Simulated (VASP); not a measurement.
# NiH (Fm-3m) in VASP: single point with PBEsol

Aim: the single point of NiH with PBEsol.

Program: VASP 6.6.1. These are calculated values, not measurements. Logs are shortened: lines on timing, memory, paths and dates and some standing lists are left out, and cuts for length are marked.

### Step 1. The crystal as given

The structure is cubic, space group Fm-3m (No. 225). The conventional cell has a = 3.677 Å, b = 3.677 Å, c = 3.677 Å, α = 90.00°, β = 90.00°, γ = 90.00°. Around Ni (site symmetry m-3m) lie 6 H at 1.84 Å. H (site symmetry m-3m) is surrounded by 6 Ni at 1.84 Å.

The cell comes from a database or a generator and needn't be the stable form of this composition.

### Step 2. Single point, PBEsol

Contents of INCAR:

```
SYSTEM = NiH
ALGO = Fast
EDIFF = 1E-7
ENCUT = 520
GGA = PS
ISIF = 2
ISMEAR = -1
LASPH = .TRUE.
LCHARG = .TRUE.
LELF = .TRUE.
LREAL = .FALSE.
LVHAR = .TRUE.
LWAVE = .FALSE.
NBANDS = 12
NELM = 100
PREC = Accurate
SIGMA = 0.05
```

Contents of KPOINTS:

```
k-points
0
G
  15 15 15
  0 0 0
```

Contents of POSCAR:

```
NiH
1.0
    0.0000000000      1.8386712457      1.8386712457
    1.8386712457      0.0000000000      1.8386712457
    1.8386712457      1.8386712457      0.0000000000
Ni H
1 1
Direct
    0.0000000000      0.0000000000      0.0000000000
    0.5000000000      0.5000000000      0.5000000000
```

Potentials or basis: VASP PAW PBE potentials, release 64 (Ni, H).

The run is started by

```console
> cat potpaw_PBE.64/Ni/POTCAR potpaw_PBE.64/H/POTCAR > POTCAR
> mpirun -np 1 vasp_std > vasp.out
```

OUTCAR:

```text
SYSTEM = NiH
   EDIFF = 1E-7
   ENCUT = 520
   GGA = PS
   ISIF = 2
   ISMEAR = -1
   LASPH = .TRUE.
   LREAL = .FALSE.
   NELM = 100
   PREC = Accurate

 ion  position               nearest neighbor table
   1  0.000  0.000  0.000-   2 1.84   2 1.84   2 1.84   2 1.84   2 1.84   2 1.84
   2  0.500  0.500  0.500-   1 1.84   1 1.84   1 1.84   1 1.84   1 1.84   1 1.84

  LATTYP: Found a face centered cubic cell.
 ALAT       =     3.6773424914

  Lattice vectors:

 A1 = (   0.0000000000,   1.8386712457,   1.8386712457)
 A2 = (   1.8386712457,   0.0000000000,   1.8386712457)
 A3 = (   1.8386712457,   1.8386712457,   0.0000000000)

Analysis of symmetry for initial positions (statically):
=====================================================================
 Subroutine PRICEL returns:
 Original cell was already a primitive cell.

 Routine SETGRP: Setting up the symmetry group for a
 face centered cubic supercell.

 Subroutine GETGRP returns: Found 48 space group operations
 (whereof 48 operations were pure point group operations)
 out of a pool of 48 trial point group operations.

The static configuration has the point symmetry O_h .

Analysis of symmetry for dynamics (positions and initial velocities):
=====================================================================
 Subroutine PRICEL returns:
 Original cell was already a primitive cell.

 Routine SETGRP: Setting up the symmetry group for a
 face centered cubic supercell.

 Subroutine GETGRP returns: Found 48 space group operations
 (whereof 48 operations were pure point group operations)
 out of a pool of 48 trial point group operations.

The dynamic configuration has the point symmetry O_h .

 Subroutine INISYM returns: Found 48 space group operations
 (whereof 48 operations are pure point group operations),
 and found     1 'primitive' translations

----------------------------------------------------------------------------------------

                                     Primitive cell

  volume of cell :      12.4320

  direct lattice vectors                    reciprocal lattice vectors
     0.000000000  1.838671246  1.838671246    -0.271935508  0.271935508  0.271935508
     1.838671246  0.000000000  1.838671246     0.271935508 -0.271935508  0.271935508
     1.838671246  1.838671246  0.000000000     0.271935508  0.271935508 -0.271935508

  length of vectors
     2.600273812  2.600273812  2.600273812     0.471006117  0.471006117  0.471006117

  position of ions in fractional coordinates (direct lattice)
     0.000000000  0.000000000  0.000000000
     0.500000000  0.500000000  0.500000000

  ion indices of the primitive-cell ions
   primitive index   ion index
                 1           1
                 2           2

----------------------------------------------------------------------------------------

 KPOINTS: k-points

Automatic generation of k-mesh.
 Grid dimensions read from file:
 generate k-points for:   15   15   15

 Generating k-lattice:

  Cartesian coordinates                     Fractional coordinates (reciprocal lattice)
    -0.018129034  0.018129034  0.018129034     0.066666667  0.000000000  0.000000000
     0.018129034 -0.018129034  0.018129034     0.000000000  0.066666667  0.000000000
     0.018129034  0.018129034 -0.018129034     0.000000000  0.000000000  0.066666667

  Length of vectors
     0.031400408  0.031400408  0.031400408

  Shift w.r.t. Gamma in fractional coordinates (k-lattice)
     0.000000000  0.000000000  0.000000000

 Subroutine IBZKPT returns following result:
 ===========================================

 Found    120 irreducible k-points:

 Following reciprocal coordinates:
            Coordinates               Weight
  0.000000  0.000000  0.000000      1.000000
  0.066667  0.000000  0.000000      8.000000
  0.133333  0.000000  0.000000      8.000000
  0.200000  0.000000  0.000000      8.000000
  0.266667  0.000000  0.000000      8.000000
  0.333333  0.000000  0.000000      8.000000
[... 16 lines left out ...]
  0.133333  0.133333  0.000000      6.000000
  0.200000  0.133333  0.000000     24.000000
 [... further k-points ...]
   k-points           NKPTS =    120   k-points in BZ     NKDIM =    120   number of bands    NBANDS=     12
   number of dos      NEDOS =    301   number of ions     NIONS =      2
   total plane-waves  NPLWV =   8000
   dimension x,y,z NGX =    20 NGY =   20 NGZ =   20
   dimension x,y,z NGXF=    40 NGYF=   40 NGZF=   40
   ions per type =               1   1
   NGX,Y,Z   is equivalent  to a cutoff of  12.79, 12.79, 12.79 a.u.
   NGXF,Y,Z  is equivalent  to a cutoff of  25.57, 25.57, 25.57 a.u.
 SYSTEM =  NiH
   PREC   = accura    normal or accurate (medium, high low for compatibility)
   ISTART =      0    job   : 0-new  1-cont  2-samecut
   ICHARG =      2    charge: 1-file 2-atom 10-const
   ISPIN  =      1    spin polarized calculation?
   LNONCOLLINEAR =      F non collinear calculations
   LSORBIT =      F    spin-orbit coupling
   LASPH  =      T    aspherical Exc in radial PAW
   ENCUT  =  520.0 eV  38.22 Ry    6.18 a.u.   4.83  4.83  4.83*2*pi/ulx,y,z
   NELM   =    100;   NELMIN=  2; NELMDL= -5     # of ELM steps
   EDIFF  = 0.1E-06   stopping-criterion for ELM
   LREAL  =      F    real-space projection
   EDIFFG = 0.1E-05   stopping-criterion for IOM
   NSW    =      0    number of steps for IOM
   IBRION =     -1    ionic relax: 0-MD 1-quasi-New 2-CG
   NFREE  =      0    steps in history (QN), initial steepest desc. (CG)
   ISIF   =      2    stress and relaxation
   ISYM   =      2    0-nonsym 1-usesym 2-fastsym
   POTIM  = 0.5000    time-step for ionic-motion
   TEBEG  =    0.0;   TEEND  =   0.0 temperature during run
   PSTRESS=    0.0 pullay stress
   NELECT =      11.0000    total number of electrons
   NUPDOWN=      -1.0000    fix difference up-down
   EMIN   =  10.00;   EMAX   =-10.00  energy-range for DOS
   EFERMI =   0.00;   METHOD = LEGACY
   ISMEAR =    -1;   SIGMA  =   0.05  broadening in eV -4-tet -1-fermi 0-gaus
   EFERMI_NEDOS =   21; number of points for ismear=-14 and -15
   IALGO  =     68    algorithm
   IMIX   =      4    mixing-type and parameters
     AMIX     =   0.40;   BMIX     =  1.00
     AMIX_MAG =   1.60;   BMIX_MAG =  1.00
  volume/ion in A,a.u.               =       6.22        41.95
  Fermi-wavevector in a.u.,A,eV,Ry     =   1.571659  2.970005 33.607912  2.470112
  Thomas-Fermi vector in A             =   2.673210
   LORBIT       =      0    0 simple, 1 ext, 2 COOP (PROOUT), +10 PAW based schemes
   GGA     = PS    functional components
   LHFCALC =     F    Hartree Fock is set to
   AEXX    =    0.0000 exact exchange contribution
   IVDW    =     0    specifies the selected vdW correction
   LEPSILON=     F    determine dielectric tensor
   LRPA    =     F    only Hartree local field effects (RPA)
 non-spin polarized calculation
 RMM-DIIS sequential band-by-band and
  energy-cutoff  :      520.00
  volume of cell :       12.43
 maximum number of plane-waves:       347
   NGX =  9   NGY =  9   NGZ =  9

 number of electron      11.0000008 magnetization

 Free energy of the ion-electron system (eV)
  ---------------------------------------------------
  ext. energy  EPLUGINS =         0.00000000
  ---------------------------------------------------
  free energy    TOTEN  =        -9.68813443 eV

  energy without entropy =       -9.68102391  energy(sigma->0) =       -9.68457917

 E-fermi :   9.4088     XC(G=0): -13.4895

 val. band max:        9.3716833837   @ k =   0.4667   0.3333   0.1333
 cond. band min:       9.4092333846   @ k =   0.4667   0.3333   0.0667
 fundamental gap:      0.0375500009
 Fermi energy:         9.4087821036

 k-point     1 :       0.0000    0.0000    0.0000
  band No.  band energies     occupation
      1      -3.1270      2.00000
      2       7.3180      2.00000
      3       7.3180      2.00000
      4       7.3180      2.00000
      5       8.1746      2.00000
      6       8.1746      2.00000
      7      24.5222      0.00000
      8      30.6451      0.00000
      9      30.7264      0.00000
     10      30.7264      0.00000
     11      30.7264      0.00000
     12      35.8420      0.00000

 k-point     2 :       0.0667    0.0000    0.0000
  band No.  band energies     occupation
      1      -2.9790      2.00000
      2       7.2687      2.00000
      3       7.3521      2.00000
      4       7.3521      2.00000
      5       8.1538      2.00000
      6       8.1538      2.00000
      7      23.7179      0.00000
      8      29.6412      0.00000
      9      30.6040      0.00000
     10      30.6040      0.00000
     11      31.2350      0.00000
     12      36.1379      0.00000

 k-point     3 :       0.1333    0.0000    0.0000
  band No.  band energies     occupation
      1      -2.5400      2.00000
      2       7.1240      2.00000
      3       7.4271      2.00000
      4       7.4271      2.00000
      5       8.1202      2.00000
      6       8.1202      2.00000
      7      21.8537      0.00000
      8      27.8994      0.00000
      9      30.3330      0.00000
     10      30.3330      0.00000
     11      32.4740      0.00000
     12      36.6957      0.00000
[... 286 lines left out ...]
 k-point    23 :       0.1333    0.1333    0.0000
  band No.  band energies     occupation
      1      -2.3578      2.00000
      2       7.0224      2.00000
      3       7.5361      2.00000
      4       7.5361      2.00000
      5       7.8411      2.00000
      6       8.2793      2.00000
      7      21.9207      0.00000
      8      27.8616      0.00000
      9      27.8616      0.00000
     10      29.0664      0.00000
     11      34.8733      0.00000
     12      36.3559      0.00000

 k-point    24 :       0.2000    0.1333    0.0000
  band No.  band energies     occupation
      1      -1.8512      2.00000
      2       6.8648      2.00000
      3       7.5224      2.00000
      4       7.6341      2.00000
      5       7.8215      2.00000
      6       8.3407      2.00000
      7      20.7018      0.00000
      8      26.1459      0.00000
      9      26.9720      0.00000
     10      29.6786      0.00000
     11      34.1784      0.00000
     12      35.8575      0.00000

 [... further k-points ...]

------------------------ aborting loop because EDIFF is reached ----------------------------------------

  FORCE on cell =-STRESS in cart. coord.  units (eV):
  Direction    XX          YY          ZZ          XY          YZ          ZX
  --------------------------------------------------------------------------------------
  -------------------------------------------------------------------------------------
  Total       -0.0868781     -0.0868781     -0.0868781     -0.0000000     -0.0000000     -0.0000000
  in kB      -11.1964023    -11.1964023    -11.1964023     -0.0000000     -0.0000000     -0.0000000
  external PRESSURE =     -11.1964023 kB  Pullay stress =       0.0000000 kB

 VOLUME and BASIS-vectors are now :
 -----------------------------------------------------------------------------
  energy-cutoff  :      520.00
  volume of cell :       12.43
      direct lattice vectors                 reciprocal lattice vectors
     0.000000000  1.838671246  1.838671246    -0.271935508  0.271935508  0.271935508
     1.838671246  0.000000000  1.838671246     0.271935508 -0.271935508  0.271935508
     1.838671246  1.838671246  0.000000000     0.271935508  0.271935508 -0.271935508

 POSITION                                       TOTAL-FORCE (eV/Angst)
 -----------------------------------------------------------------------------------
      0.00000      0.00000      0.00000        -0.000000     -0.000000     -0.000000
      1.83867      1.83867      1.83867         0.000000      0.000000      0.000000
 -----------------------------------------------------------------------------------
    total drift:                                0.000000     -0.000000     -0.000000

  FREE ENERGIE OF THE ION-ELECTRON SYSTEM (eV)
  ---------------------------------------------------
  free  energy   TOTEN  =        -9.6881344263 eV

  energy  without entropy=       -9.6810239130  energy(sigma->0) =       -9.68457917
```

Run time: 15 s. Hardware: 1 thread of Intel Xeon Platinum 8488C (Sapphire Rapids), shared host; peak memory 0.13 GiB.

What came out:

| Item | Value |
| --- | --- |
| Free energy | -9.6881 eV |
| Pressure | -1.1 GPa |
| Band gap on the k mesh | none (metal or under the smearing width) |

Caveat: the PAW data sets were made with another functional, which shifts forces and pressure a little. Spin polarisation is off, so any magnetic state and its effect on volume and gap are missing.
